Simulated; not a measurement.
# Te2Mo: the effect of functional

Te2Mo, a slab with vacuum:

```
Te Mo
1.0
     3.56039    0.00000    0.00000
    -1.78020    3.08339    0.00000
     0.00000    0.00000   24.81126
Te Mo
4 2
Direct
  0.33333 0.66667 0.22364
  0.66667 0.33333 0.92063
  0.66667 0.33333 0.77636
  0.33333 0.66667 0.07937
  0.66667 0.33333 0.15154
  0.33333 0.66667 0.84846
```

Alike in all runs:

- Program: an electronic-structure code
- Task: band structure
- Potentials or basis: all-electron LAPW, scalar-relativistic
- Basis error allowed: 0.002 eV/atom
- k mesh: 9 × 9 × 2
- Occupations: fermi-dirac, width 0.05 eV
- Spin: no spin polarisation

**Question.** One run gave: gap on the mesh 1.02 eV; largest force 0.41 eV/Å. Which functional did it use?
A. r2SCAN
B. LDA
C. PBEsol

**Answer.** B.

| functional | cutoff | gap on the mesh (eV) | largest force (eV/Å) |
| --- | --- | --- | --- |
| PBEsol | 240 eV (chosen from the basis error) | 1.02 | 0.17 |
| LDA | 239 eV (chosen from the basis error) | 1.02 | 0.41 |
| r2SCAN | 240 eV (chosen from the basis error) | 1.10 | 0.02 |

Caveats: spin-orbit coupling is left out, which moves the levels of the heavy elements.

Wall times with 6 atoms in the input: LDA band structure, 27 s; PBEsol band structure, 28 s; r2SCAN band structure, 30 s. They ran on 4 threads of Intel Xeon 6975P-C (Granite Rapids). Each time covers all that its run computed. The hosts were shared, so the times are rough. The program was a development build.
